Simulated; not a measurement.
# MoPt (P-6m2): further runs

One crystal, MoPt, is run at these levels: r2SCAN; tasks: single point, equation of state.

Program: an electronic-structure code. These are calculated values, not measurements. Logs are shortened: lines on timing, memory, paths and dates and some standing lists are left out, and cuts for length are marked.

**1. Starting point**

The structure is hexagonal, space group P-6m2 (No. 187). The conventional cell has a = 2.821 Å, b = 2.821 Å, c = 4.527 Å, α = 90.00°, β = 90.00°, γ = 120.00°. Pt (site symmetry -6m2) is surrounded by 6 Mo at 2.79 Å and 6 Pt at 2.82 Å. Mo (site symmetry -6m2) is surrounded by 6 Pt at 2.79 Å and 6 Mo at 2.82 Å.

The cell comes from a database or a generator and needn't be the stable form of this composition.

**2. Single point, r2SCAN, 14.67 Å³/atom (volume scaled by 0.94)**

input.yaml reads:

```yaml
crystal:
  lattice:
    - [2.7638774491, 0.0, 0.0]
    - [-1.3819387245, 2.3935880838, 0.0]
    - [0.0, 0.0, 4.4346725177]
  atoms:
    - { symbol: Pt, position: [0.3333333333, 0.6666666667, 0.5] }
    - { symbol: Mo, position: [0.6666666667, 0.3333333333, 0.0] }
hamiltonian:
  xc: r2scan
  pseudopotentials: { kind: paw }
kpoints:
  mp_grid: { grid: [11, 11, 6] }
scf:
  occupations: { method: fermi_dirac, width: 0.05 }
output:
  forces: true
  stress: true
  eigenvalues: true
  write_density: true
  write_potential: true
  elf: true
  volumetric_format: npy
```

Potentials or basis: built-in PAW.

Command:

```bash
dft run input.yaml --threads 2 --pin off --max-ram 5632MiB --backend cpu --events-out ev --progress --plain --runs-dir out
```

What it wrote:

```text
Warning: RAYON_NUM_THREADS=2 ignored (pool sized by the plan → 2); use --threads N
Engine: dft, aarch64-unknown-linux-gnu
Pseudopotentials: kind: paw
Pseudopotential: Pt, paw, valence charge 18, recommended cutoff 500 eV (meta_gga), Pt.paw
Pseudopotential: Mo, paw, valence charge 14, recommended cutoff 500 eV (meta_gga), Mo.paw
Functional definition: r2SCAN
  parameter k0 = 0.174
  parameter k1 = 0.065
  parameter a1 = 4.9479
  exchange = r2scan_x(k0 = k0, k1 = k1, a1 = a1)
  correlation = r2scan_c
Crystal: 2 atoms, lattice volume = 29.338 Å³
Basis set: ecut = 500 eV, 725 PW (Γ), exchange–correlation on 96×96×144 points (64 copies of the dense FFT grid, shifted against one another)
Bands: 20, of which v1, the nominal top of the filled ones, is band 16 counted from 1 (15 counted from 0)
Symmetry: 12 space group operations
Space group: P-6m2 (ITA 187), of the structure as read, at distance tolerance 3.1e-5 Å
k-points: 64 of 726 (time reversal used)
Non-local potential: Pt, projectors of the file, l = 0: 3, l = 1: 2, l = 2: 2, l = 3: 1
Non-local potential: Mo, projectors of the file, l = 0: 3, l = 1: 2, l = 2: 2, l = 3: 1
PAW form: soft (Blöchl's): semilocal exchange-correlation on the pseudo side does not see the compensation charge
PAW frozen core: Pt, regenerated for the run's functional (the file was generated under x = pbe(κ = 0.804, μ = 0.2195149727645171), c = pbe(β = 0.06672455060314922))
PAW frozen core: Mo, regenerated for the run's functional (the file was generated under x = pbe(κ = 0.804, μ = 0.2195149727645171), c = pbe(β = 0.06672455060314922))
PAW one-centre angular grid: Pt, 590 points (default); XC on 160 Gauss nodes
PAW one-centre angular grid: Mo, 590 points (default); XC on 160 Gauss nodes
Initial density: superposition of atomic densities (neutral atoms: chi_scale 0, normalization atom), corrected by the library's trained network
Initial wavefunctions: pseudopotential atomic-orbital guess
Functional: x = r2scan, c = r2scan; τ floored in thin density (d = 2e-4 eV/Å³)
SCF iter   1: F=—  HF=-17504.690352 eV  |F-HF|=—  |Δ(HF+E_count)|=         —  Δρ=2.68e-2  dr2=4.38e-1  dr2_τ=5.78e-2  ethr=1.77e-3  ⟨swp⟩=5.6  Hψ=5508  notcnv=0
preconditioner: auto → none  [metal: Δε(μ)=0.058 eV  Ē_g=7.111 eV  σ=0.050 eV  W_gap=0.28  n_scr=8 (ndim 8)  ℏωp=27.4 eV  f_vac=0.000  D(μ)=0.79/eV (n_scr^D=2)  sad-step TF]
SCF iter   2: F=—  HF=-17504.653229 eV  |F-HF|=—  |Δ(HF+E_count)|=   3.71e-2  Δρ=7.77e-3  dr2=7.34e-3  dr2_τ=2.01e-2  ethr=1.37e-3  ⟨swp⟩=2.0  Hψ=2013  notcnv=0
SCF iter   3: F=—  HF=-17504.658718 eV  |F-HF|=—  |Δ(HF+E_count)|=   5.49e-3  Δρ=4.35e-3  dr2=4.24e-3  dr2_τ=3.63e-4  ethr=2.29e-5  ⟨swp⟩=2.1  Hψ=1884  notcnv=0
SCF iter   4: F=—  HF=-17504.659945 eV  |F-HF|=—  |Δ(HF+E_count)|=   1.23e-3  Δρ=1.64e-3  dr2=9.31e-4  dr2_τ=6.09e-5  ethr=1.32e-5  ⟨swp⟩=2.3  Hψ=1713  notcnv=0
SCF iter   5: F=—  HF=-17504.660070 eV  |F-HF|=—  |Δ(HF+E_count)|=   1.26e-4  Δρ=2.65e-4  dr2=9.47e-6  dr2_τ=9.36e-7  ethr=2.91e-6  ⟨swp⟩=2.3  Hψ=1768  notcnv=0
SCF iter   6: F=—  HF=-17504.660087 eV  |F-HF|=—  |Δ(HF+E_count)|=   1.67e-5  Δρ=5.67e-5  dr2=3.24e-7  dr2_τ=4.62e-8  ethr=2.96e-8  ⟨swp⟩=2.0  Hψ=1841  notcnv=0
SCF iter   7: F=—  HF=-17504.660087 eV  |F-HF|=—  |Δ(HF+E_count)|=   6.31e-7  Δρ=1.48e-5  dr2=1.81e-7  dr2_τ=7.47e-9  ethr=3.13e-10  ⟨swp⟩=9.3  Hψ=9001  notcnv=0
SCF iter   8: F=-17504.660087 eV  HF=-17504.660087 eV  |F-HF|=3.35e-10  |Δ(HF+E_count)|=   1.08e-8  Δρ=1.33e-6  dr2=2.73e-10  dr2_τ=9.43e-11  ethr=3.13e-10  ⟨swp⟩=6.6  Hψ=7611  notcnv=0
SCF 1 converged in 8 iterations: F = -17504.660087 eV  dr2 = 2.73e-10
SCF converged after 8 iterations
Free energy (F): -17504.660087 eV
Harris-Foulkes:  -17504.660087 eV  (|F-HF|=3.35e-10)
Internal energy: -17504.650374 eV  (E = F + TS)
E sigma→0 (E₀):  -17504.655231 eV
Entropy (-TS):   -0.009713 eV (-4.857 meV/atom)
Fermi energy:    23.591700 eV
--- Per-component energies (eV) ---
  E_band       = -186.345512
  E_kinetic    = 1081.886263
  E_local      = -2240.601588  (includes V_loc(G=0)·N_el)
  E_nonlocal   = 343.077894
  E_hartree    = 814.959336
  E_xc         = -430.704084
  E_vxc        = -597.147737  (∫ρ·V_xc dr)
  E_paw        = -12696.996695  (= ΣΔE_a)
  E_vpaw       = -442.358002  (= ΣTr[D̂ρ^β])
  E_aug_tail   = 0.000157  (compensation charges beyond the density's cutoff)
  E_vtau       = 38.878334  (kinetic-family band-sum trace: ∫τ·v_τ [+ j·A + Jᵃ·Aᵃ] dr)
  E_ewald      = -4375.818960
  E_core_change = -0.452698  (= ΣΔE_core)
  E_smearing   = -0.009713  (= −TS)
  E_closure    = -0.000000  (closes the sum)
  Σ components = -17504.660087   (vs F -17504.660087, Δ=0.00e0)
--- Forces (eV/Å), atoms counted from 1 ---
  atom   1  Pt     0.00000000     0.00000000     0.00000000
  atom   2  Mo     0.00000000    -0.00000000     0.00000000
  max |Σ_I F_I| component: 3.70e-17 eV/Å
--- Stress (GPa, compression-positive) ---
       10.607786       0.000000       0.000000
        0.000000      10.607786       0.000000
        0.000000       0.000000      13.990043
  P = ⅓ Tr σ = 11.7352 GPa (117.352 kbar)
--- Band table (eV; the first three rows and the last of 64) ---
  k-point 0: bands = ["-77.7118", "-39.5561", "-31.4740", "-31.0670", "-31.0670", "-13.0013", "-12.1373", "-12.1373", "13.4470", "16.4693", "19.3177", "19.3177", "20.7829", "20.8880", "20.8880", "22.7545", "22.7545", "23.8823", "25.9947", "25.9947"]
  k-point 1: bands = ["-77.7118", "-39.5574", "-31.4703", "-31.0670", "-31.0670", "-13.0142", "-12.1375", "-12.1375", "13.7137", "16.6061", "19.2692", "19.2692", "20.5398", "20.8115", "20.8115", "22.9475", "22.9475", "23.0221", "26.0098", "26.0098"]
  k-point 2: bands = ["-77.7118", "-39.5598", "-31.4628", "-31.0669", "-31.0669", "-13.0397", "-12.1380", "-12.1380", "14.3329", "17.0259", "19.1926", "19.1926", "19.7288", "20.6406", "20.6406", "21.6993", "23.3907", "23.3907", "25.9707", "25.9707"]
  k-point 63: bands = ["-77.6823", "-39.3165", "-31.4099", "-31.3891", "-31.3107", "-13.1704", "-12.9190", "-12.7891", "17.5202", "17.6538", "18.2908", "18.5356", "19.3196", "21.4434", "22.3327", "23.1009", "23.9511", "26.0453", "29.9065", "31.9914"]
```

v_z.tsv:

```text
# z_ang	v_es[eV]	v_tot[eV]
# format = dft-planar-average/11
# xc	r2scan
# density_cutoff_ev	2000
# datasets	Pt=:simpson_from_first_knot:soft:shift=0	Mo=:simpson_from_first_knot:soft:shift=0
# lattice	2.763877449	-0.000000000	0.000000000
# lattice	-1.381938725	2.393588084	0.000000000
# lattice	0.000000000	0.000000000	4.434672518
# sites	2
# site	78	0.000000000	1.595725389	2.217336259
# site	42	1.381938725	0.797862695	0.000000000
0.000000	-1.522324e0	-1.932779e1
0.123185	-8.586444e-1	-1.851753e1
0.246371	1.064206e0	-1.612624e1
0.369556	4.047383e0	-1.232578e1
0.492741	7.774351e0	-7.458801e0
0.615927	1.181012e1	-2.148278e0
[... 28 lines left out ...]
4.188302	1.064206e0	-1.612624e1
4.311487	-8.586444e-1	-1.851753e1
```

It took 7.1 s on 2 threads of Arm Neoverse V1, shared host; peak memory 0.43 GiB.

Results:

| Property | Result |
| --- | --- |
| Free energy | -17504.6601 eV |
| Pressure | 11.7 GPa |
| Band gap on the k mesh | none (metal or under the smearing width) |

Caveat: the PAW data sets come from PBE, with cores solved anew for the run's functional, which leaves a small shift of forces and pressure.

**3. Single point, r2SCAN, 14.98 Å³/atom (volume scaled by 0.96)**

input.yaml: that of step 2 with these lines changed.

```diff
@@ -2,5 +2,5 @@
   lattice:
-    - [2.7638774491, 0.0, 0.0]
-    - [-1.3819387245, 2.3935880838, 0.0]
-    - [0.0, 0.0, 4.4346725177]
+    - [2.7833420161, 0.0, 0.0]
+    - [-1.391671008, 2.4104448933, 0.0]
+    - [0.0, 0.0, 4.4659036349]
   atoms:
@@ -19,5 +19 @@
   eigenvalues: true
-  write_density: true
-  write_potential: true
-  elf: true
-  volumetric_format: npy
```

Potentials or basis: built-in PAW.

Command:

```bash
dft run input.yaml --threads 2 --pin off --max-ram 5632MiB --backend cpu --events-out ev --progress --plain --runs-dir out
```

It took 5.3 s on 2 threads of Arm Neoverse V1, shared host; peak memory 0.43 GiB.

It converged, with:

```
Free energy            : -17504.6923 eV
Pressure               : 4.9 GPa
Band gap on the k mesh : none (metal or under the smearing width)
```

Caveat: the PAW data sets come from PBE, with cores solved anew for the run's functional, which leaves a small shift of forces and pressure.

**4. Single point, r2SCAN, 15.29 Å³/atom (volume scaled by 0.98)**

input.yaml: that of step 3 with these lines changed.

```diff
@@ -2,5 +2,5 @@
   lattice:
-    - [2.7833420161, 0.0, 0.0]
-    - [-1.391671008, 2.4104448933, 0.0]
-    - [0.0, 0.0, 4.4659036349]
+    - [2.8025380848, 0.0, 0.0]
+    - [-1.4012690424, 2.4270691765, 0.0]
+    - [0.0, 0.0, 4.4967039436]
   atoms:
```

Command:

```bash
dft run input.yaml --threads 2 --pin off --max-ram 5632MiB --backend cpu --events-out ev --progress --plain --runs-dir out
```

Run time: 5.5 s. Hardware: 2 threads of Arm Neoverse V1, shared host; peak memory 0.43 GiB.

Results (log left out):

```
Free energy            : -17504.6993 eV
Pressure               : -1.2 GPa
Band gap on the k mesh : none (metal or under the smearing width)
```

Caveat: the PAW data sets come from PBE, with cores solved anew for the run's functional, which leaves a small shift of forces and pressure.

**5. Single point, r2SCAN, 15.61 Å³/atom**

input.yaml: that of step 4 with these lines changed.

```diff
@@ -2,5 +2,5 @@
   lattice:
-    - [2.8025380848, 0.0, 0.0]
-    - [-1.4012690424, 2.4270691765, 0.0]
-    - [0.0, 0.0, 4.4967039436]
+    - [2.8214747274, 0.0, 0.0]
+    - [-1.4107373637, 2.44346879, 0.0]
+    - [0.0, 0.0, 4.527088]
   atoms:
```

Command:

```bash
dft run input.yaml --threads 2 --pin off --max-ram 5632MiB --backend cpu --events-out ev --progress --plain --runs-dir out
```

Wall time 5.5 s (2 threads of Arm Neoverse V1, shared host); peak memory 0.44 GiB.

It converged, with:

| Item | Value |
| --- | --- |
| Free energy | -17504.6842 eV |
| Pressure | -6.5 GPa |
| Band gap on the k mesh | none (metal or under the smearing width) |

Caveat: the PAW data sets come from PBE, with cores solved anew for the run's functional, which leaves a small shift of forces and pressure.

**6. Single point, r2SCAN, 15.92 Å³/atom (volume scaled by 1.02)**

input.yaml: that of step 5 with these lines changed.

```diff
@@ -2,5 +2,5 @@
   lattice:
-    - [2.8214747274, 0.0, 0.0]
-    - [-1.4107373637, 2.44346879, 0.0]
-    - [0.0, 0.0, 4.527088]
+    - [2.8401605351, 0.0, 0.0]
+    - [-1.4200802675, 2.4596511741, 0.0]
+    - [0.0, 0.0, 4.557069589]
   atoms:
```

Potentials or basis: built-in PAW.

Command:

```bash
dft run input.yaml --threads 2 --pin off --max-ram 5632MiB --backend cpu --events-out ev --progress --plain --runs-dir out
```

Run time: 5.5 s. Hardware: 2 threads of Arm Neoverse V1, shared host; peak memory 0.44 GiB.

It converged, with:

| Quantity | Value |
| --- | --- |
| Free energy | -17504.6492 eV |
| Pressure | -11.3 GPa |
| Band gap on the k mesh | none (metal or under the smearing width) |

Caveat: the PAW data sets come from PBE, with cores solved anew for the run's functional, which leaves a small shift of forces and pressure.

**7. Single point, r2SCAN, 16.23 Å³/atom (volume scaled by 1.04)**

input.yaml: that of step 6 with these lines changed.

```diff
@@ -2,5 +2,5 @@
   lattice:
-    - [2.8401605351, 0.0, 0.0]
-    - [-1.4200802675, 2.4596511741, 0.0]
-    - [0.0, 0.0, 4.557069589]
+    - [2.8586036527, 0.0, 0.0]
+    - [-1.4293018264, 2.4756233825, 0.0]
+    - [0.0, 0.0, 4.5866617791]
   atoms:
```

Command:

```bash
dft run input.yaml --threads 2 --pin off --max-ram 5632MiB --backend cpu --events-out ev --progress --plain --runs-dir out
```

It took 4.7 s on 2 threads of Arm Neoverse V1, shared host; peak memory 0.43 GiB.

It converged, with:

| Property | Result |
| --- | --- |
| Free energy | -17504.5967 eV |
| Pressure | -15.6 GPa |
| Band gap on the k mesh | none (metal or under the smearing width) |

Caveat: the PAW data sets come from PBE, with cores solved anew for the run's functional, which leaves a small shift of forces and pressure.

**8. Single point, r2SCAN, 16.54 Å³/atom (volume scaled by 1.06)**

input.yaml: that of step 7 with these lines changed.

```diff
@@ -2,5 +2,5 @@
   lattice:
-    - [2.8586036527, 0.0, 0.0]
-    - [-1.4293018264, 2.4756233825, 0.0]
-    - [0.0, 0.0, 4.5866617791]
+    - [2.8768118102, 0.0, 0.0]
+    - [-1.4384059051, 2.4913921095, 0.0]
+    - [0.0, 0.0, 4.615876973]
   atoms:
@@ -19 +19,5 @@
   eigenvalues: true
+  write_density: true
+  write_potential: true
+  elf: true
+  volumetric_format: npy
```

Command:

```bash
dft run input.yaml --threads 2 --pin off --max-ram 5632MiB --backend cpu --events-out ev --progress --plain --runs-dir out
```

Run time: 6.1 s. Hardware: 2 threads of Arm Neoverse V1, shared host; peak memory 0.44 GiB.

It converged, with:

```yaml
Free_energy: -17504.5285 eV
Pressure: -19.3 GPa
Band_gap_on_the_k_mesh: none (metal or under the smearing width)
```

Caveat: the PAW data sets come from PBE, with cores solved anew for the run's functional, which leaves a small shift of forces and pressure.

**9. Equation of state, r2SCAN**

Potentials or basis: built-in PAW.

This step only gathers the single runs of the series.

Results:

```yaml
Equilibrium_volume: 15.23 Å³/atom
Bulk_modulus_at_fixed_shape_and_positions: 285 GPa
Pressure_derivative_of_the_bulk_modulus: 4.8
```

Energy against volume, from the lowest point:
```
volume (Å³/atom)  energy (meV/atom)
          14.669              19.63
          14.981               3.54
          15.293               0.00
          15.605               7.60
          15.917              25.08
          16.230              51.35
          16.542              85.40
```

Caveat: the cell was scaled at fixed shape and fractional positions, which overstates the stiffness of a crystal with free parameters, most of all of layers and chains; the PAW data sets were made with another functional, which shifts forces and pressure a little. Spin-orbit coupling is left out, which matters for the levels of Pt.
